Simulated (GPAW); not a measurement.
Input of a GPAW 26.7.0 run:

Contents of run.py:

```python
from ase import Atoms
from ase.calculators.mixing import SumCalculator
from ase.filters import FrechetCellFilter
from ase.io import write
from ase.optimize import BFGS
from dftd3.ase import DFTD3
from gpaw import GPAW, PW, setup_paths

setup_paths.insert(0, '.')

atoms = Atoms(['S', 'S', 'Mg', 'Mg'],
              cell=[[4.0346224068, 0.0, 0.0],
                    [-2.0173112034, 3.494085499, 0.0],
                    [0.0, 0.0, 6.43229418]],
              scaled_positions=[[0.6666666667, 0.3333333333, 0.87924415],
                                [0.3333333333, 0.6666666667, 0.37924415],
                                [0.3333333333, 0.6666666667, 0.99575485],
                                [0.6666666667, 0.3333333333, 0.49575485]],
              pbc=True)

calc = GPAW(mode=PW(800),
            xc='PBEsol',
            kpts={'size': (5, 5, 3), 'gamma': True},
            occupations={'name': 'fermi-dirac', 'width': 0.05},
            nbands=28,
            convergence={'density': 1e-05, 'forces': 0.0001},
            maxiter=150,
            txt='gpaw.txt')
atoms.calc = SumCalculator([calc, DFTD3(method='pbesol', damping='d3bj')])
opt = BFGS(FrechetCellFilter(atoms), trajectory='relax.traj', logfile='-')
done = opt.run(fmax=0.02, steps=60)
calc.write('gs.gpw')
write('result.traj', atoms)
print('Converged:', done)
print('Cell:', atoms.cell.cellpar().round(4))
print('Volume:', round(atoms.get_volume(), 4))
print(atoms.get_scaled_positions().round(5))
```

Potentials or basis: PAW data sets generated in the run's folder for this functional, pw.

Command:

```sh
$ gpaw-setup -f PBEsol Mg S
$ OMP_NUM_THREADS=1 python run.py
```

Problem. What does it give for the relaxed volume?

Solution. 21.96 Å³/atom.

Problem. What does it give for the space group after relaxing (to 0.05 Å)?

Solution. P6_3mc (No. 186).

Problem. Estimate the band gap on the k mesh.

Solution. 3.43 eV, direct.

Problem. What does it give for the relaxed cell?

Solution. a = 3.994 Å, b = 3.994 Å, c = 6.359 Å, α = 90.00°, β = 90.00°, γ = 120.00°.

Final structure:
```
S Mg
1.0
     3.99385    0.00000    0.00000
    -1.99693    3.45878    0.00000
     0.00000    0.00000    6.35887
S Mg
2 2
Direct
  0.66667 0.33333 0.87863
  0.33333 0.66667 0.37863
  0.33333 0.66667 0.99636
  0.66667 0.33333 0.49636
```

Caveat: the real-space grid changes only in steps as the cell moves. As with any semilocal functional, this PBEsol gap is likely too small.

Run time: the PBEsol+D3(BJ) cell relaxation behind this (4 atoms in its input) needed 1.7 min of wall time on one thread of Arm Neoverse V2. The host was shared with other jobs.
